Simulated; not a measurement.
## Al3GaN4: pressure and energy change against displacement

All atoms of one element of a crystal moved along a line, all else fixed, by plane-wave density functional theory with PAW datasets, free energies less that of the undisturbed cell, pressure positive in compression; scalar-relativistic. The results are calculated, by an electronic-structure code.

The cell before atoms are moved (space group Pm, No. 6):
```
CELL_PARAMETERS angstrom
5.08300 0.00000 -0.00020
0.00000 3.15110 0.00000
-0.00360 0.00000 5.45540
ATOMIC_POSITIONS crystal
Al 0.50020 0.50000 0.16730
Al 0.00070 0.50000 0.83500
Al 0.00090 0.00000 0.33150
Ga 0.49940 0.00000 0.66620
N 0.11010 0.00000 0.66630
N 0.12280 0.50000 0.16720
N 0.62580 0.50000 0.84120
N 0.62370 0.00000 0.32530
```

Settings of every row: functional PBE; dispersion none; spin none; wave cutoff 420 eV; k mesh 6x8x4; occupations gaussian; smearing width 0.05 eV; k shift 0x0x0; start relaxed; moved element Ga; direction 0.70711, -0.70711, 0 Cartesian unit vector.

Limits: the cell comes from a prototype or a list of computed structures and needn't be the stable phase.

```
row  displacement (Å)  pressure (GPa)  energy change (eV a cell)  force along direction (eV/Å summed over the moved atoms)
  1              -0.3           2.308                     0.6563                                                    4.3539
  2            -0.225               ?                          ?                                                         ?
  3             -0.15           0.571                     0.1655                                                    2.1924
  4            -0.075           0.131                     0.0417                                                    1.1067
  5                 0           0.003                          0                                                   -0.0001
  6             0.075           0.208                     0.0427                                                   -1.1471
  7              0.15           0.767                     0.1737                                                   -2.3585
  8             0.225           1.707                     0.3988                                                   -3.6613
  9            0.2625           2.328                      0.549                                                   -4.3559
 10               0.3           3.055                     0.7259                                                   -5.0844
```

Question: what pressure and energy change should row 2 give?

Worked fit of pressure. Take t = displacement, in Å. The shown rows have t = -0.3, -0.15, -0.075, 0, 0.075, 0.15, 0.225, 0.2625, 0.3. Least squares give pressure = −0.0017 + 1.0658 × t + 29.719 × t² GPa; a straight line predicts inner rows, each left out in turn, worse (root mean square 0.89 against 0.054 GPa). The rows lie off it by -0.045, 0.064, 0.045, 0.005, -0.037, -0.060, -0.036, 0.002, 0.062 (root mean square 0.045 GPa), a smooth pattern that one more power would take up: the form is only approximate. The withheld row has t = -0.225, so the fit gives −0.0017 + 1.0658 × (-0.225) + 29.719 × (-0.225)² = 1.263 GPa.

The calculation gave 1.303 GPa. The fit lies 0.040 GPa (3.1 % of the value, 1.3 % of the column's range) below it; its largest miss of a shown row is 0.064 GPa.

Worked fit of energy change. Take t = displacement, in Å. The shown rows have t = -0.3, -0.15, -0.075, 0, 0.075, 0.15, 0.225, 0.2625, 0.3. Least squares give energy change = −0.00224 + 0.08655 × t + 7.6777 × t² eV a cell; a straight line predicts inner rows, each left out in turn, worse (root mean square 0.23 against 0.0082 eV a cell). The rows lie off it by -0.0065, 0.0080, 0.0072, 0.0022, -0.0047, -0.0098, -0.0071, -0.0005, 0.0112 (root mean square 0.0071 eV a cell), a smooth pattern that one more power would take up: the form is only approximate. The withheld row has t = -0.225, so the fit gives −0.00224 + 0.08655 × (-0.225) + 7.6777 × (-0.225)² = 0.3670 eV a cell.

The calculation gave 0.3704 eV a cell. The fit lies 0.0034 eV a cell (0.47 % of the column's range) below it; its largest miss of a shown row is 0.0112 eV a cell.

The other values of row 2: force along direction 3.2717 eV/Å summed over the moved atoms.
